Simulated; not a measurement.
# Al2Pt: the effect of functional

Crystal: Al2Pt.

```xyz
3
Lattice="0.0000 3.0130 3.0130 3.0130 0.0000 3.0130 3.0130 3.0130 0.0000" Properties=species:S:1:pos:R:3 pbc="T T T"
Pt    0.0000    0.0000    0.0000
Al    4.5194    4.5194    4.5194
Al    1.5065    1.5065    1.5065
```

The cell isn't the ideal one: volume scaled by 1.06.

Alike in all runs:

```yaml
Program: an electronic-structure code
Task: single point
Potentials_or_basis: all-electron LAPW, scalar-relativistic
Cutoff: 225 eV (chosen from the basis error)
Basis_error_allowed: 0.002 eV/atom
k_mesh: 8 × 8 × 8
Occupations: fermi-dirac, width 0.05 eV
Spin: no spin polarisation
```

| functional | pressure (GPa) |
| --- | --- |
| LDA | ? |
| PBEsol | -7.8 |
| r2SCAN | -7.5 |

**Question.** What does the run with functional LDA give?

**Answer.** Pressure -10.4 GPa.

Wall times with 3 atoms in the input: LDA single point, 7 s; PBEsol single point, 7.2 s; r2SCAN single point, 9.1 s. They ran on 2 threads of Arm Neoverse V1. This isn't a like-for-like benchmark. The hosts were shared, so the times are rough. The program was a development build.
